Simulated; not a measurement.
These are results of an electronic-structure code, DFT PBE, scalar-relativistic, plane waves, PAW, not measurements. All cells share a 420 eV cutoff and Γ-centred k meshes spaced at most about 0.3 Å⁻¹ (about 0.25 or finer for metals, 2π included). Spin is collinear in cells that carry moments; the others ran without spin or lost their moments.

Temperature and zero-point effects are left out.

**Question.** Which of these relaxed structures of FeB₄ is the lowest in energy?
1.
(parallel moments up to 0.3 μB)
```
CELL_PARAMETERS angstrom
3.87499 0.00000 0.00000
-1.93750 3.35584 0.00000
0.00000 0.00000 3.80555
ATOMIC_POSITIONS crystal
B 0.50000 0.00000 0.50000
B 0.00000 0.50000 0.50000
B 0.50000 0.50000 0.50000
B 0.00000 0.00000 0.00000
Fe 0.00000 0.00000 0.50000
```

2.
(no moments)
```
CELL_PARAMETERS angstrom
4.51797 0.00000 0.00000
0.00000 5.27902 0.00000
0.00000 0.00000 3.00558
ATOMIC_POSITIONS crystal
Fe 0.00000 0.00000 0.00000
Fe 0.50000 0.50000 0.50000
B 0.24907 0.31282 0.00000
B 0.75094 0.68718 0.00000
B 0.74906 0.18718 0.50000
B 0.25094 0.81282 0.50000
B 0.33887 0.12685 0.50000
B 0.66113 0.87315 0.50000
B 0.83887 0.37315 0.00000
B 0.16113 0.62685 0.00000
```

3.
(parallel moments up to 1.3 μB)
```
CELL_PARAMETERS angstrom
2.86455 0.00000 0.00000
-1.43228 2.48078 0.00000
0.00000 0.00000 5.71366
ATOMIC_POSITIONS crystal
B 0.33333 0.66667 0.23174
B 0.66667 0.33333 0.76826
B 0.00000 0.00000 0.35288
B 0.00000 0.00000 0.64712
Fe 0.00000 0.00000 0.00000
```

**Answer.** 2. The next of these, cell 3, lies 0.46 eV/atom higher. Forms: cell 2 Pnnm; cell 3 P-3m1; cell 1 P6/mmm. Counting B atoms around Fe (those within 1.25 times the shortest such distance or 1.15 times the sum of covalent radii, 1.27 where that leaves under three): cell 2 has Fe 12; cell 3 has Fe 8; cell 1 has Fe 8. Cell 2 holds B–B bonds in all directions (shortest 1.70 Å); cell 3 holds B–B nets (shortest 1.68 Å); cell 1 holds B–B nets (shortest 1.94 Å). Origin: cell 1 and cell 3, invented; cell 2, reached from a cell as deposited in COD. Shaken at random and relaxed again, cell 2 came back.

A magnetic state wasn't ruled out in cells without spin, among them Pnnm. The magnetic state reached may not be the lowest. Cells without such a test can be saddle points. Some types were kept out of the candidates beforehand, so the set may lack a known form.
